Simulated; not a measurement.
## NbB2 at several levels of theory

One geometry, relaxed with PBE, and single points on it; plane waves with PAW potentials, scalar-relativistic unless the row names spin-orbit coupling. No spin polarisation. Meshes are on the primitive cell of 3 atoms. Gaps are the least over mesh and band path; pressure is positive in compression. Smearing is Gaussian, 0.10 eV.

```cif
data_structure
_symmetry_space_group_name_H-M 'P 1'
_symmetry_Int_Tables_number 1
_cell_length_a 3.1089
_cell_length_b 3.1089
_cell_length_c 3.3272
_cell_angle_alpha 90.000
_cell_angle_beta 90.000
_cell_angle_gamma 120.000
_cell_volume 27.85
loop_
_atom_site_label
_atom_site_type_symbol
_atom_site_fract_x
_atom_site_fract_y
_atom_site_fract_z
_atom_site_occupancy
Nb1 Nb 0.00000 0.00000 0.00000 1
B1 B 0.33333 0.66667 0.50000 1
B2 B 0.66667 0.33333 0.50000 1
```

| level | cutoff (eV) | k mesh | gap (eV) | pressure (GPa) | rough cost with bands (core-min) |
| --- | --- | --- | --- | --- | --- |
| PBE | 420 | 18×18×14 | 0 | 0.0 | 1.4 |

Q: What do r2SCAN, PBE with spin-orbit coupling, LDA give on the same cell?

A:
| level | cutoff (eV) | k mesh | gap (eV) | pressure (GPa) | rough cost with bands (core-min) |
| --- | --- | --- | --- | --- | --- |
| r2SCAN | 500 | 18×18×14 | 0 | -1.6 | 2.1 |
| PBE with spin-orbit coupling | 420 | 18×18×14 | 0 | 0.0 | 2.3 |
| LDA | 420 | 18×18×14 | 0 | -11.0 | 1.6 |

Hardware used for the timed runs behind this: one thread of Intel Xeon at 2.5 GHz (Skylake/Cascade Lake). The hosts were shared, and the program was a development build.
